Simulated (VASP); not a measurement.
Runs of VASP 6.6.1 on RbBH4. It takes space group F-43m (No. 216, cubic). The conventional cell has a = 7.034 Å, b = 7.034 Å, c = 7.034 Å, α = 90.00°, β = 90.00°, γ = 90.00°. Around Rb (site symmetry -43m) lie 12 H at 2.98 Å. B (site symmetry -43m) is surrounded by 4 H at 1.23 Å. H (site symmetry 3m) is surrounded by 1 B at 1.23 Å. The cell comes from a database or a generator and needn't be the stable form of this composition.

| task | cell | cutoff (eV) | smearing | gap on the mesh (eV) | pressure (GPa) | relaxed volume (Å³/atom) | largest force (eV/Å) |
| --- | --- | --- | --- | --- | --- | --- | --- |
| single point | cell and atoms relaxed tightly for response | 520 | gaussian 0.01 eV | 6.10 | -0.1 | - | 0.01 |
| single point | F-43m, 14.5 Å³/atom | 520 | gaussian 0.02 eV | 6.10 | -0.1 | - | 0.01 |
| relaxation of cell and atoms | relaxed from: cell and atoms relaxed tightly for response | 600 | gaussian 0.01 eV | 6.10 | 0.0 | (a) | - |
| single point | F-43m, 14.5 Å³/atom | 520 | gaussian 0.01 eV | 6.10 | -0.1 | - | 0.01 |
| relaxation of cell and atoms | relaxed | 600 | gaussian 0.02 eV | 6.10 | 0.0 | 14.47 | - |

Alike in all rows: level PBE; potentials or basis VASP PAW PBE potentials, release 64 (Rb_sv, B, H); no spin polarisation; k mesh 6 × 6 × 6.

Question: Estimate the missing entries.

Answer: (a) 14.50.

A k mesh can miss the band edges, and the runs leave out spin-orbit coupling on Rb.

Wall-clock times with 6 atoms in the input: PBE single point (3 runs), 18 to 27 s each; PBE cell relaxation (2 runs), 20 to 83 s each. They ran on one MPI rank of Intel Xeon Platinum 8559C (Emerald Rapids). Launch command: `mpirun -np 1 vasp_std > vasp.out`. The times give a sense of scale, and aren't a controlled comparison. The hosts were shared with other jobs, which can slow a run.
